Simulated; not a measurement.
## Two states of Cr₂CuO₄

```xyz
14
Lattice="-3.0062 3.0062 3.8803 3.0062 -3.0062 3.8803 3.0062 3.0062 -3.8803" Properties=species:S:1:pos:R:3 pbc="T T T"
Cu    3.0062   -1.5031    2.9103
Cu    0.0000    4.5092    0.9701
Cr    3.0062    0.0000    0.0000
Cr    1.5031    1.5031    1.9402
Cr    0.0000    0.0000    3.8803
Cr   -1.5031    1.5031    1.9402
O     0.0000    2.8090    1.9247
O     1.7003    1.5031   -0.0155
O     0.0000    0.1972    1.9247
O     4.3120    1.5031   -0.0155
O     3.0062    0.1972    1.9557
O    -1.3059    1.5031    3.8959
O     3.0062    2.8090    1.9557
O     1.3059    1.5031    3.8959
```

Method: PBE, with U_eff = 4.51 eV on Cr d, U_eff = 2.57 eV on Cu d (all-electron-ortho-atomic projectors); PAW, plane waves to 420 eV, 4×4×4 Γ-centred mesh, fermi-dirac occupations (width 0.043 eV), atoms fixed.

State A: Cu1 down, Cu2 down, Cr3 up, Cr4 up, Cr5 up, Cr6 up (collinear spin). State B: Cu1 up, Cu2 up, Cr3 up, Cr4 down, Cr5 down, Cr6 down (collinear spin).

Task: Compare the two self-consistent states.

Result: State A is lower by 4.8 meV an atom at zero smearing.

```json
{"state": "A", "free energy (meV/atom)": "0.0", "largest moment in a small sphere (μB)": "2.44", "net moment (μB/cell)": "10.00", "gap on mesh (eV)": "0.30", "pressure (GPa)": "11.5", "largest force (eV/Å)": "0.31"}
{"state": "B", "free energy (meV/atom)": "4.8", "largest moment in a small sphere (μB)": "2.43", "net moment (μB/cell)": "4.00", "gap on mesh (eV)": "0.44", "pressure (GPa)": "11.4", "largest force (eV/Å)": "0.44"}
```

Origin: a database entry at a rescaled volume. Caveats: atoms or cell far from equilibrium.

Run times: of two timed runs behind this (inputs of 14 atoms), the shorter needed 84 s of wall time and the longer 95 s, on 2 threads (processor not recorded). The program was a development build.
